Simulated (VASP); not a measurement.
GaAs:

```xyz
4
Lattice="3.9936 0.0000 0.0000 -1.9968 3.4586 0.0000 0.0000 0.0000 6.5861" Properties=species:S:1:pos:R:3 pbc="T T T"
As    1.9968    1.1529    5.7564
As    0.0000    2.3057    2.4633
Ga    1.9968    1.1529    3.2929
Ga    0.0000    2.3057    6.5860
```

Measurements of this composition are mostly on another form, of space group No. 216.

```yaml
Program: VASP 6.6.1
Task: relaxation of cell and atoms
Functional: RPBE
Dispersion: D3
Potentials_or_basis: VASP PAW PBE potentials, release 64 (As, Ga_d)
Cutoff: 600 eV
k_mesh: 8 × 8 × 4
Occupations: fermi-dirac, width 0.05 eV
Spin: no spin polarisation
```

At the start: pressure 2.0 GPa; volume 22.74 Å³/atom.

Q: How do energy, volume and symmetry change on relaxing?

A: Over 3 steps the energy falls by 4.1 meV/atom and the volume is 23.41 Å³/atom (+3.0 %); space group P6_3mc (No. 186, to 0.05 Å).

Step by step:
| step | energy change (eV) | largest force (eV/Å) | pressure (GPa) | volume (Å³) |
| --- | --- | --- | --- | --- |
| 1 | 0.0000 | 0.0297 | 2.05 | 90.97 |
| 2 | -0.0137 | 0.0171 | -0.78 | 94.85 |
| 3 | -0.0166 | 0.0025 | -0.02 | 93.65 |

Final structure:
```
As Ga
1.0
     4.03307    0.00000    0.00000
    -2.01654    3.49274    0.00000
     0.00000    0.00000    6.64854
As Ga
2 2
Direct
  0.66667 0.33333 0.87386
  0.33333 0.66667 0.37386
  0.66667 0.33333 0.50014
  0.33333 0.66667 0.00014
```

Caveat: the PAW data sets were made with another functional, which shifts forces and pressure a little.

The RPBE+D3 cell relaxation behind this (4 atoms in its input) took 1.9 min of wall time on one MPI rank of Intel Xeon Platinum 8488C (Sapphire Rapids). Command: `mpirun -np 1 vasp_std > vasp.out`. The host was shared with other jobs, which can slow a run.
